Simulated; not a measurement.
Crystal: LaBi.

```xyz
2
Lattice="0.0000 3.2825 3.2825 3.2825 0.0000 3.2825 3.2825 3.2825 0.0000" Properties=species:S:1:pos:R:3 pbc="T T T"
Bi    3.2825    3.2825    3.2825
La    0.0000    0.0000    0.0000
```

Base run:

| Quantity | Value |
| --- | --- |
| Program | unnamed code |
| Functional | LDA |
| Potentials or basis | all-electron LAPW, scalar-relativistic |
| Cutoff | 163 eV |
| Density cutoff | 653 eV |
| Basis error allowed | 0.001 eV/atom |
| k mesh | 7 × 7 × 7 |
| Occupations | fermi-dirac, width 0.05 eV |
| Spin | no spin polarisation |
| Hubbard terms | La f U = 2 eV |

Its results: band gap on the k mesh none (metal or under the smearing width); pressure -1.4 GPa.

Q: The run is repeated on the same cell with these changes: hubbard terms from La f U = 2 eV to La f U = 8 eV. What comes out?

A: Band gap on the k mesh none (metal or under the smearing width); pressure -0.8 GPa.

Caveats: U is the effective U less J, on atomic orbitals that reach past the spheres; spin-orbit coupling is left out, which moves the levels of the heavy elements; U without spin polarisation on a metal has little footing; the U is typed as a test and isn't derived for this compound.

Not every run made on this cell is shown here.

Cost: of two timed runs behind this (inputs of 2 atoms), the shorter needed 4.9 s of wall time and the longer 5 s, on 2 threads of Arm Neoverse V2. Launch command: `dft run input.yaml --threads 2 --pin off --max-ram 6144MiB --backend cpu --events-out ev --progress --plain --runs-dir out`. The hosts were shared, so the times are rough. The program was a development build.
